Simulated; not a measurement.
Runs of the program on InAgSe2. Symmetry: I-42d, No. 122, tetragonal system. Conventional cell: a = 6.090 Å, b = 6.090 Å, c = 11.670 Å, α = 90.00°, β = 90.00°, γ = 90.00°. In (site symmetry -4) has 4 Se at 2.60 Å as nearest neighbours. Ag (site symmetry -4) has 4 Se at 2.60 Å as nearest neighbours. Around Se (site symmetry 2) lie 2 In at 2.60 Å and 2 Ag at 2.60 Å.

| task | level | potentials or basis | spin | U | cell | cutoff (eV) | smearing | hubbard projectors | double counting | other keys | gap on the mesh (eV) | pressure (GPa) | largest force (eV/Å) |
| --- | --- | --- | --- | --- | --- | --- | --- | --- | --- | --- | --- | --- | --- |
| single point | r2SCAN+D4+U | built-in PAW polarizable | off | Ag d U = 2 eV | as given | 500 | methfessel-paxton 0.05 eV | all-electron-ortho-atomic | amf | - | (b) | 1.2 | 0.26 |
| single point | RPBE+U | built-in PAW earlier set | off | Ag d U = 6.2 eV | volume scaled by 1.25 | 710 | cold 0.05 eV | all-electron-ortho-atomic | fll (the default) | - | (d) | (c) | 0.65 |
| electrostatic potential | PBEsol | built-in PAW large core | collinear, ferromagnetic start | - | as given | 420 | gaussian 0.05 eV | - | - | - | 0.12 | (a) | 0.01 |
| projected density of states | revPBE | NC | off | - | as given | 1170 | fermi-dirac 0.01 eV | - | - | hamiltonian.xc = revpbe | 0.03 | 5.1 | 0.09 |

Alike in all rows: k mesh 6 × 6 × 6.

Task: Fill in the values left out.

Result: (a) 0.5; (b) 0.35; (c) -3.1; (d) 0.11.

Caveats: spin-orbit coupling is left out, which moves the levels of the heavy elements; the cell's inner coordinates are idealised or old, which leaves forces on the atoms; the PAW data sets come from PBE, with cores solved anew for the run's functional, which leaves a small shift of forces and pressure (some runs); this set keeps more shells in the core, which shifts pressures and gaps (some runs); the starting moments weren't kept (some runs); the potentials were made for another functional, which shifts forces and pressure (some runs).

A k mesh can miss the band edges, and the runs leave out spin-orbit coupling on Ag, In, Se.

The runs don't all hold the same shells in valence.

Runs at the PBE level aren't shown here.

Cost: 4 timed runs behind this (inputs of 8 atoms) took 32 s to 6 min of wall time each, on 4 threads of Arm Neoverse V1. For example: r2SCAN+D4+U single point, 32 s; RPBE+U single point, 55 s. Launch command: `dft run input.yaml --threads 4 --pin off --max-ram 10240MiB --backend cpu --events-out ev --progress --plain --runs-dir out`. This isn't a like-for-like benchmark. The hosts were shared, so the times are rough. The program was a development build.
